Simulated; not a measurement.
# ScCuO₂: input and output

The input, for the program (plane waves, PAW):

```yaml
crystal:
  lattice:
    - [3.1734547, 0.0, 0.0]
    - [-1.58672735, 2.74829707, 0.0]
    - [0.0, 0.0, 11.23996864]
  atoms:
    - { symbol: Cu, position: [0.3333, 0.6667, 0.25] }
    - { symbol: Cu, position: [0.6666, 0.3333, 0.75] }
    - { symbol: Sc, position: [0.0, 0.0, 0.5] }
    - { symbol: Sc, position: [0.0, 0.0, 0.0] }
    - { symbol: O, position: [0.3333, 0.6667, 0.08928] }
    - { symbol: O, position: [0.6666, 0.3333, 0.58928] }
    - { symbol: O, position: [0.3333, 0.6667, 0.41072] }
    - { symbol: O, position: [0.6667, 0.3334, 0.91072] }
  symmetry: { tolerance: 0.0003 }
kpoints:
  mp_grid: { grid: [9, 9, 3], shift: [0, 0, 0] }
  band_path:
    path:
      - [0.0, 0.0, 0.0]
      - [0.49999968, 4.3e-07, 0.0]
      - [0.33333312, 0.33333397, 0.0]
      - [0.0, 0.0, 0.0]
      - [0.0, 0.0, 0.5]
      - [0.49999968, 4.3e-07, 0.5]
      - [0.33333312, 0.33333397, 0.5]
      - [0.0, 0.0, 0.5]
    npoints: 7
magnetization:
  spin_polarized: false
scf:
  occupations: { method: fermi_dirac }
  lower_state_search: "off"
  max_iter: 200
hamiltonian:
  pseudopotentials: { kind: paw }
  xc: r2scan
  hubbard: { projectors: atomic, sites: [{ species: Cu, l: d, u_eff: 1.25 }] }
basis:
  ecutwfc: 500
  fft_grid_basis: typed
output:
  forces: true
  stress: true
  eigenvalues: true
  bader: true
  populations: true
  elf: true
  write_potential: true
  volumetric_format: npy
  dos:
    e_range: [-12, 8]
    de: 0.05
    projected: { site_lists: { Cu: [Cu], O: [O], Sc: [Sc] } }
checkpoint:
  read: saved_state
```

The saved state is an earlier solution for the same cell, perhaps on another mesh. 

Output (shortened):

```
Warning: the atoms were moved onto the symmetric positions of the space group found under crystal.symmetry.tolerance 3.0e-4 (fractional; no operation is sought that the atoms, as they stand in a round, miss by more than twice it, and no atom is moved by as much as it), and the run uses the moved positions.
Pseudopotentials: kind: paw
Pseudopotential: Cu, paw, valence charge 19, recommended cutoff 500 eV (meta_gga), Cu.paw
Pseudopotential: Sc, paw, valence charge 11, recommended cutoff 500 eV (meta_gga), Sc.paw
Pseudopotential: O, paw, valence charge 6, recommended cutoff 500 eV (meta_gga), O.paw
Functional definition: r2SCAN
  exchange = r2scan_x(k0 = k0, k1 = k1, a1 = a1)
  correlation = r2scan_c
Crystal: 8 atoms, lattice volume = 98.030 Å³
Basis set: ecut = 500 eV, 2507 PW (Γ), exchange–correlation on 96×96×360 points (64 copies of the dense FFT grid, shifted against one another)
Bands: 51, of which v1, the nominal top of the filled ones, is band 42 counted from 1 (41 counted from 0)
Symmetry: 24 space group operations
Space group: P63/mmc (ITA 194), of the structure as read, at distance tolerance 1.4e-3 Å
k-points: 24 of 243
Initial density: read from a saved state, or passed on in memory by an earlier SCF of this step, an earlier step, the calling program or the single point that the run made first
Functional: x = r2scan, c = r2scan; τ floored in thin density (d = 2e-4 eV/Å³)
SCF iter   1: F=-19828.0182 eV  Δρ=7.41e-3  dr2=4.05e-3  dr2_τ=7.16e-3
SCF iter   2: F=-19828.0220 eV  Δρ=3.84e-3  dr2=1.07e-3  dr2_τ=1.64e-3
SCF iter   3: F=-19828.0222 eV  Δρ=1.94e-3  dr2=6.48e-4  dr2_τ=3.18e-4
SCF iter   4: F=-19828.0228 eV  Δρ=2.29e-4  dr2=2.63e-5  dr2_τ=4.49e-6
SCF iter   5: F=-19828.0228 eV  Δρ=7.52e-5  dr2=3.33e-6  dr2_τ=2.18e-7
SCF iter   6: F=-19828.0228 eV  Δρ=1.39e-5  dr2=1.72e-7  dr2_τ=2.15e-8
SCF iter   7: F=-19828.0228 eV  Δρ=7.43e-6  dr2=4.33e-8  dr2_τ=3.34e-9
Free energy (F): -19828.0228 eV
Harris-Foulkes:  -19828.0228 eV  (|F-HF|=5.52e-9)
Internal energy: -19828.0228 eV  (E = F + TS)
E sigma→0 (E₀):  -19828.0228 eV
Entropy (-TS):    0.0000 eV (-0.000 meV/atom)
Fermi energy:    11.2141 eV
--- Per-component energies (eV) ---
  E_band       = -1313.3569
  E_kinetic    = 1838.9986
  E_local      = -13045.3232  (includes V_loc(G=0)·N_el)
  E_nonlocal   = 1148.4423
  E_hartree    = 5519.5802
  E_xc         = -665.3123
  E_vxc        = -959.8754  (∫ρ·V_xc dr)
  E_hubbard    = 0.2628  (on-site DFT+U / exact-exchange correction)
  E_vhub       = -11.6848  (the Hubbard potential's part of the band-sum identity)
  E_paw        = -5932.0913  (= ΣΔE_a)
  E_vpaw       = -1386.5229  (= ΣTr[D̂ρ^β])
  E_aug_tail   = 0.0045  (compensation charges beyond the density's cutoff)
  E_vtau       = 63.4307  (kinetic-family band-sum trace: ∫τ·v_τ [+ j·A + Jᵃ·Aᵃ] dr)
  E_ewald      = -8691.3773
  E_core_change = -1.2070  (= ΣΔE_core)
  E_smearing   =  0.0000  (= −TS)
--- Forces (eV/Å), atoms counted from 1 ---
  atom   1  Cu     0.0000     0.0000     0.0000
  atom   2  Cu     0.0000     0.0000     0.0000
  atom   3  Sc     0.0000     0.0000     0.0000
  atom   4  Sc     0.0000     0.0000     0.0000
  atom   5  O      0.0000     0.0000     0.1239
  atom   6  O      0.0000     0.0000     0.1239
  atom   7  O      0.0000     0.0000    -0.1239
  atom   8  O      0.0000     0.0000    -0.1239
--- Stress (GPa, compression-positive) ---
        5.6706       0.0000       0.0000
        0.0000       5.6706       0.0000
        0.0000       0.0000       7.3774
  P = ⅓ Tr σ = 6.2396 GPa (62.396 kbar)
--- Löwdin populations: 8 sites ---
  site symbol       q [e]
     0     Cu     18.3917
     1     Cu     18.3917
     2     Sc      9.8178
     3     Sc      9.8178
     4      O      6.8286
     5      O      6.8286
     6      O      6.8286
     7      O      6.8286
  spilling = 0.0032 (of n_electrons = 84.0000)
--- Bader charges: 8 sites ---
  site symbol  charge [e]  shift [e]
     0     Cu      0.5765     0.0060
     1     Cu      0.5766     0.0060
     2     Sc      2.0854     0.0012
     3     Sc      2.0854     0.0012
     4      O     -1.3310     0.0036
     5      O     -1.3310     0.0036
     6      O     -1.3310     0.0036
     7      O     -1.3310     0.0036
```

Origin: a database entry at a rescaled volume.

Time and hardware: the run behind this (8 atoms in its input) took 88 s on one thread (processor not recorded). The program was a development build.
